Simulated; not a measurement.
# ZrSi: one crystal by all-electron and frozen-core methods, part 2 of 2

Does the method matter for ZrSi? The same cell, functional and mesh are run with all-electron LAPW, frozen-core PAW and datasets made for this crystal.

DFT PBE; a database cell (COD). «Crystal datasets» are all-electron PAW datasets made for this crystal.

**4. Datasets made for this crystal**

Input file input.yaml:

```yaml
crystal:
  lattice:
    - [1.882, -4.9585, 0.0]
    - [1.882, 4.9585, 0.0]
    - [0.0, 0.0, 3.748]
  atoms:
    - { symbol: Zr, position: [0.3544, 0.6456, 0.75] }
    - { symbol: Zr, position: [0.6456, 0.3544, 0.25] }
    - { symbol: Si, position: [0.0776, 0.9224, 0.75] }
    - { symbol: Si, position: [0.9224, 0.0776, 0.25] }
kpoints:
  mp_grid: { grid: [9, 9, 9] }
  band_path:
    path:
      - [0.0, 0.0, 0.0]
      - [-0.5, 0.5, 0.0]
      - [-0.2860146013, 0.7139853987, 0.0]
      - [0.2860146013, 0.2860146013, 0.0]
      - [0.0, 0.0, 0.0]
      - [0.0, 0.0, 0.5]
      - [0.2860146013, 0.2860146013, 0.5]
      - [-0.2860146013, 0.7139853987, 0.5]
      - [-0.5, 0.5, 0.5]
    npoints: 8
scf:
  occupations: { method: fermi_dirac, width: 0.05 }
hamiltonian:
  xc: pbe
  pseudopotentials: { kind: all_electron, datasets: crystal }
output:
  forces: true
  stress: true
  eigenvalues: true
  efg: { contact_densities: true }
```

The run is started by

```sh
> dft run input.yaml --threads 1 --pin off --max-ram 3072MiB --backend cpu --events-out ev --progress --plain --runs-dir out
```

What it wrote:

```text
hamiltonian.pseudopotentials.datasets: crystal makes datasets for this crystal and solves the spheres of its atoms anew in each pass: cutoff 240.0 eV, the density's 960.0 eV; for an error of 0.50 meV an atom under PBE, 2.0 meV for the cell; an energy difference from a run of another recipe may be off by several times the error for the cell, under r2SCAN by more, where some 0.1 meV an atom stays at smaller errors; Si in spheres of 1.212 Å, 4 of its electrons in bands; Zr in spheres of 1.376 Å, 12 of its electrons in bands
Zr: output.efg is read without spin–orbit coupling, which moves field gradients at and beside such atoms by some per cent and up to a factor of two; PAW files take it under magnetization.noncollinear and magnetization.spin_orbit
Engine: dft
Pseudopotentials: kind: all_electron
Pseudopotential: Zr, paw, valence charge 12, recommended cutoff 240 eV (normal), Koelling and Harmon's equation, gaussian nucleus
Pseudopotential: Si, paw, valence charge 4, recommended cutoff 240 eV (normal), Koelling and Harmon's equation, gaussian nucleus
Functional definition: PBE
  parameter kappa = 0.804
  parameter beta = 0.06672455060314922
  exchange = pbe_x(kappa = kappa, mu = beta*pi^2/3)
  correlation = pbe_c(beta = beta)
Crystal: 4 atoms, lattice volume = 69.952 Å³
Basis set: ecut = 240 eV, 621 PW (Γ), exchange–correlation on 54×54×40 points (8 copies of the dense FFT grid, shifted against one another)
Bands: 20, of which v1, the nominal top of the filled ones, is band 16 counted from 1 (15 counted from 0)
Symmetry: 8 space group operations
Space group: Cmcm (ITA 63), of the structure as read, at distance tolerance 4.1e-5 Å
k-points: 125 of 729
Non-local potential: Zr, projectors of the file, l = 0: 2, l = 1: 2, l = 2: 2
Non-local potential: Si, projectors of the file, l = 0: 1, l = 1: 1
PAW form: soft (Blöchl's): semilocal exchange-correlation on the pseudo side does not see the compensation charge
PAW one-centre angular grid: Zr, 590 points (default); XC on its mesh's 1891 points in the sphere
PAW one-centre angular grid: Si, 110 points (default); XC on its mesh's 1959 points in the sphere
Initial density: superposition of atomic densities (neutral atoms: chi_scale 0, normalization atom)
Initial wavefunctions: pseudopotential atomic-orbital guess
Functional: x = pbe(κ = 0.804, μ = 0.2195149727645171), c = pbe(β = 0.06672455060314922)
iter 1 solved again at ethr=2.94e-3 eV; its pass at ethr=1.00e-1 eV (dr2=9.41e-1 eV) is discarded
SCF iter   1: F=—  HF=-211642.798975 eV  |F-HF|=—  |Δ(HF+E_count)|=         —  Δρ=3.34e-2  dr2=1.14e0  ethr=2.94e-3  ⟨swp⟩=3.6  Hψ=14161  notcnv=0
preconditioner: auto → Kerker (q_TF=auto, 2.395 Å⁻¹)  [metal: Δε(μ)=0.009 eV  Ē_g=6.164 eV  σ=0.050 eV  W_gap=0.05  n_scr=12 (ndim 8)  ℏωp=17.8 eV  f_vac=0.003  D(μ)=1.14/eV (n_scr^D=4)]
SCF iter   2: F=—  HF=-211642.571979 eV  |F-HF|=—  |Δ(HF+E_count)|=   2.27e-1  Δρ=1.93e-2  dr2=3.58e-1  ethr=2.94e-3  ⟨swp⟩=2.9  Hψ=5171  notcnv=0  defer=5
iter 3 solved again at ethr=7.12e-5 eV; its pass at ethr=1.12e-3 eV (dr2=2.28e-2 eV) is discarded
SCF iter   3: F=—  HF=-211642.541390 eV  |F-HF|=—  |Δ(HF+E_count)|=   3.06e-2  Δρ=5.80e-3  dr2=2.68e-2  ethr=7.12e-5  ⟨swp⟩=3.0  Hψ=13065  notcnv=0  defer=45
eigensolver tolerance schedule calibrated: the retry pair's looser diagonalisation under-reported the residual by θ = 0.15 (0.13/decade); ethr = c·dr2/N_el runs at the constant in force after the calibration composes with the one it found (an armed cap, an earlier calibration), c = 6.3e-2
SCF iter   4: F=—  HF=-211642.544851 eV  |F-HF|=—  |Δ(HF+E_count)|=   3.46e-3  Δρ=1.59e-3  dr2=1.25e-3  ethr=5.26e-5  ⟨swp⟩=3.2  Hψ=5867  notcnv=0  defer=14
SCF iter   5: F=—  HF=-211642.545965 eV  |F-HF|=—  |Δ(HF+E_count)|=   1.11e-3  Δρ=5.93e-4  dr2=1.67e-4  ethr=2.45e-6  ⟨swp⟩=3.4  Hψ=5201  notcnv=0  defer=10
SCF iter   6: F=—  HF=-211642.545921 eV  |F-HF|=—  |Δ(HF+E_count)|=   4.31e-5  Δρ=2.62e-4  dr2=4.99e-5  ethr=3.28e-7  ⟨swp⟩=3.2  Hψ=6372  notcnv=0  defer=7
SCF iter   7: F=—  HF=-211642.545913 eV  |F-HF|=—  |Δ(HF+E_count)|=   8.79e-6  Δρ=4.60e-5  dr2=2.60e-6  ethr=9.79e-8  ⟨swp⟩=3.1  Hψ=5072  notcnv=0  defer=5
SCF iter   8: F=-211642.545912 eV  HF=-211642.545912 eV  |F-HF|=2.20e-8  |Δ(HF+E_count)|=   4.98e-7  Δρ=8.41e-6  dr2=4.50e-8  ethr=5.10e-9  ⟨swp⟩=3.9  Hψ=6043  notcnv=0  defer=1
SCF 1 converged in 8 iterations: F = -211642.545913 eV  dr2 = 4.50e-8
  Residual-converged pass: ⟨swp⟩=4.9  Hψ=8187  notcnv=0  max |occ|·‖R‖ = 6.6e-6 eV (tolerance 6.7e-6 eV)  dr2=3.32e-8  dr2_onsite=2.80e-8  max |Δocc| = 3.2e-8
NSCF: frozen V_eff on 65 k-points
SCF converged after 8 iterations
Free energy (F): -211642.545913 eV
Harris-Foulkes:  -211642.545913 eV  (|F-HF|=2.20e-8)
Internal energy: -211642.537267 eV  (E = F + TS)
E sigma→0 (E₀):  -211642.541590 eV
Entropy (-TS):   -0.008646 eV (-2.162 meV/atom)
Past the cutoff: the bands carry plane waves up to 1.75 times it, of which those up to 1.5 times it add -0.000221 eV an atom, each by itself; the spheres take 0.000100 eV an atom off the energy for waves past 1.75 times it
By the cutoff:   a pressure is off by up to 0.005 GPa (1.2 times the spheres' own share and the shells' term, over an atom's volume, and 0.004 GPa: a bound that held against runs at twice the plane waves)
Past the cutoffs: a stress includes 0.0008 GPa for waves and charges beyond them, in addition to the slope of what the spheres take
In the spheres:  the bands' charges fall short by 3.7e-8 e at most (sound up to 1e-3)
Fermi energy:    15.623169 eV
--- Per-component energies (eV) ---
  The terms above E_closure are by the made datasets' own strengths, without shells solved beside the bands.
--- Forces (eV/Å), atoms counted from 1 ---
  atom   1  Zr     0.00000000    -0.00700924     0.00000000
  atom   2  Zr     0.00000000     0.00700924     0.00000000
  atom   3  Si     0.00000000    -0.16094746     0.00000000
  atom   4  Si     0.00000000     0.16094746     0.00000000
  max |Σ_I F_I| component: 0.00e0 eV/Å
--- Stress (GPa, compression-positive) ---
        1.433913       0.000000       0.000000
        0.000000       2.082250       0.000000
        0.000000       0.000000       1.974021
  P = ⅓ Tr σ = 1.8301 GPa (18.301 kbar)
--- PAW observables at the nuclei: V_zz in 10²¹ V/m², potentials from the cell's mean, atoms counted from 1 ---
  atom   1  Zr V_zz =    -1.754378   η = 0.1885   by run symmetry: allowed
            electrostatic potential = -5928.087339 V   contact ρ = 490579.779291 e/Å³
  atom   2  Zr V_zz =    -1.754378   η = 0.1885   by run symmetry: allowed
            electrostatic potential = -5928.087339 V   contact ρ = 490579.779291 e/Å³
  atom   3  Si V_zz =    -1.665540   η = 0.4435   by run symmetry: allowed
            electrostatic potential = -1366.137451 V   contact ρ = 12819.307665 e/Å³
  atom   4  Si V_zz =    -1.665540   η = 0.4435   by run symmetry: allowed
            electrostatic potential = -1366.137451 V   contact ρ = 12819.307665 e/Å³
--- Band table (eV; the first three rows and the last of 125) ---
  k-point 0: bands = ["-33.0969", "-33.0224", "-11.3664", "-11.2063", "-11.1879", "-11.0669", "-10.9815", "-10.9631", "4.1483", "8.7041", "12.2212", "13.0138", "13.0179", "13.1088", "14.8457", "16.0862", "16.1378", "16.7535", "17.1105"]
  k-point 1: bands = ["-33.0938", "-33.0238", "-11.3537", "-11.2179", "-11.1825", "-11.0688", "-11.0049", "-10.9721", "4.2892", "8.7574", "11.9547", "12.3272", "13.0459", "13.8568", "14.6442", "15.3737", "16.0584", "16.8639", "17.5458"]
  k-point 2: bands = ["-33.0853", "-33.0282", "-11.3186", "-11.2447", "-11.1677", "-11.0749", "-11.0646", "-10.9993", "4.7014", "8.7477", "11.0335", "12.6062", "12.9120", "14.0543", "14.2873", "14.4264", "16.1532", "17.1746", "17.6016"]
  k-point 124: bands = ["-33.0555", "-33.0497", "-11.4118", "-11.3973", "-11.1306", "-11.0966", "-10.9871", "-10.9757", "6.5711", "7.5363", "10.4205", "11.3346", "13.5675", "13.7187", "14.1090", "14.6527", "15.9608", "16.5935", "16.9026"]
```

It took 12 s on 1 thread, shared host.

Read from it: pressure 1.83 GPa; no gap; largest force 0.161 eV/Å; Vzz Zr1 -1.75 (η = 0.19), Si3 -1.67 (η = 0.44) (10²¹ V/m²).

| atom | contact density (e/Å³) |
| --- | --- |
| Zr1 | 490579.8 |
| Si3 | 12819.31 |

**5. The methods compared**

```
          method  pressure (GPa)  largest force (eV/Å)  Vzz Zr1 (10²¹ V/m²)  Vzz Si3 (10²¹ V/m²)  SCF cycles, all passes
            LAPW            1.83                 0.161                    –                    –                       9
             PAW            1.82                 0.159                -1.76                -1.64                       6
crystal datasets            1.83                 0.161                -1.75                -1.67                       8
```

**6. Results**

The summary covers parts 1 to 2.

| quantity | value |
| --- | --- |
| pressure | LAPW 1.83, PAW 1.82, crystal datasets 1.83 GPa |
| gap (LAPW) | none |
| largest force | LAPW 0.161, PAW 0.159, crystal datasets 0.161 eV/Å |
| Bader charges (PAW) | Zr1 +1.20, Si3 -1.20 e |
| highest ELF (PAW) | 0.80, 0.97 Å from Si |

In words: The pressure of 1.8 GPa pushes the cell to expand, with the atoms held in place. There is no gap at this level; the crystal is a metal here. Zr 4d carries the largest share, 85 %, of the projected states within 0.3 eV of the Fermi level. The projection holds only the free atom's occupied shells (Zr 5s, Zr 4d, Si 3s, Si 3p in this range). The field gradient at Zr1, the largest by crystal datasets, is -1.76 by PAW and -1.75 by crystal datasets (10²¹ V/m²), within 5 %. No spin–orbit coupling: at heavy atoms the gradients can be off by tens of per cent for that reason. PAW lies less than 0.01 GPa from LAPW in pressure. The forces differ by at most 2 meV/Å in a component, on a largest force of 0.161 eV/Å.
